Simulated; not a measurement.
**KCaF₃, one structure, two calculations**

Cell: a computed structure from the Materials Project (it need not be an observed phase), atoms as given.

Space group Pnma (No. 62); a = 6.2206, b = 8.7158, c = 6.1278 Å.

| site | Wyckoff | site symmetry | x | y | z |
| --- | --- | --- | --- | --- | --- |
| K | 4c | .m. | 0.0397 | 0.2500 | 0.4912 |
| Ca | 4a | -1 | 0.0000 | 0.0000 | 0.0000 |
| F9 | 8d | 1 | 0.2919 | 0.4570 | 0.2067 |
| F17 | 4c | .m. | 0.9715 | 0.2500 | 0.9183 |

One atom of each set is listed.

First run. The numbers come from a DFT calculation (PBE, plane waves and PAW, scalar-relativistic, 420 eV cutoff, Γ-centred 4×3×4 k-points, Fermi–Dirac smearing 0.02 eV).

```csv
site,V_zz (10²¹ V/m²),η
K,-1.17,0.35
Ca,0.42,0.44
F9,1.11,0.46
F17,1.16,0.09
```

Second run. The same atoms and settings, except that the functional is r2SCAN and the cutoff is 500 eV.

(1) What does the second run give?

Results:

(1) 

| site | V_zz | η | change of V_zz |
| --- | --- | --- | --- |
| K | -1.24 | 0.35 | -0.07 |
| Ca | 0.42 | 0.41 | 0.00 |
| F9 | 0.77 | 0.82 | -0.34 |
| F17 | 0.82 | 0.08 | -0.34 |

The largest change of V_zz is on F9, from 1.11 to 0.77. In per cent, |V_zz| changes by +6 on K, -31 to -29 on F (all sites that start above 0.5). Where |V_zz| stays above 0.1, η moves most on F9, from 0.46 to 0.82.

Timing: of two timed runs behind this (inputs of 20 atoms), the shorter took 47 s of wall time and the longer 89 s, on one thread of Arm Neoverse V2. Launch command: `dft run input.yaml --threads 1 --pin off --max-ram 2560MiB --backend cpu --events-out ev --progress --plain --runs-dir out`. The hosts were shared, and the program was a development build.
